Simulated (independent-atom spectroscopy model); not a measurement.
**SrBe₃O₄: X-ray fluorescence**

Material: SrBe₃O₄, density 3.632 g/cm³ (from a cell in the Crystallography Open Database). Simulated primary fluorescence of a thick homogeneous sample (Sherman equation, xraylib cascade cross sections); no secondary enhancement or detector response. Only a fixed set of main lines is modelled (Kα, Kβ; from Sc Lℓ, Lη, Lα, Lβ1-4,6,15, Lγ1-3; from Gd Mα and Mβ, which are rough), and Siegbahn partners within 80 eV are merged at their weighted mean. Lines under 1 keV or 0.3 % are left out.

Input settings:

```yaml
task: "xrf"
elements: ["Sr", "Be", "O"]
counts: [1, 3, 4]
density: 3.632   # g/cm^3
photon_energy: 40.0   # keV
incidence_angle: 90   # deg
take_off_angle: 30   # deg
```

Conditions: 40 keV photons, incidence 90°, take-off 30° from the surface.

```
energy (keV)  assignment  relative intensity  depth (μm)
      14.142    Sr Kα1,2               100.0          90
      15.832    Sr Kβ1,3                20.3         120
      16.085      Sr Kβ2                 2.7         120
```

The depth is the 1/e sampling depth of each line in this geometry.

No peak is listed for Be, O: its lines are not excited, lie outside the range or fall under the cut.
